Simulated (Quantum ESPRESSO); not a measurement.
YS under changes of volume

One of the cells (20.653 Å³/atom); the others are scaled copies at fixed shape and fractional positions:

```xyz
2
Lattice="0.0000 2.7437 2.7437 2.7437 0.0000 2.7437 2.7437 2.7437 0.0000" Properties=species:S:1:pos:R:3 pbc="T T T"
Y     2.7437    2.7437    2.7437
S     0.0000    0.0000    0.0000
```

```yaml
Program: Quantum ESPRESSO 7.5
Functional: PBE
Potentials_or_basis: SSSP 1.3 efficiency PBE
Cutoff: 748 eV
Density_cutoff: 5987 eV
k_mesh: 8 × 8 × 8
Occupations: fermi-dirac, width 0.05 eV
Spin: no spin polarisation
```

```csv
volume (Å³/atom),energy over the lowest point (meV/atom),pressure (GPa)
19.414,?,?
19.827,26.59,6.9
20.240,11.98,4.5
20.653,3.31,2.3
21.066,0.00,0.3
21.479,1.51,-1.4
21.892,7.36,-3.0
```

Problem. What does the run at 19.414 Å³/atom give?

Solution. Energy over the lowest point 47.81 meV/atom; pressure 9.6 GPa.

Worked out: A Birch-Murnaghan fit of order 3 (a polynomial in V^(-2/3)) to the other rows has its minimum at 21.14 Å³/atom with B0 = V·E''(V) = 94 GPa and B' = 4.3. It gives 47.82 meV/atom at 19.414 Å³/atom, against the run's 47.81, and -dE/dV = 9.6 GPa, against 9.6.

Energies are extrapolated to zero smearing.

Cost: 7 timed runs behind this (PBE single point; inputs of 2 atoms) took 23 to 26 s of wall time each (median 24 s), on one thread of Arm Neoverse V1. Launch command: `OMP_NUM_THREADS=1 pw.x -in pw.in > pw.out`. The hosts were shared with other jobs, which can slow a run.
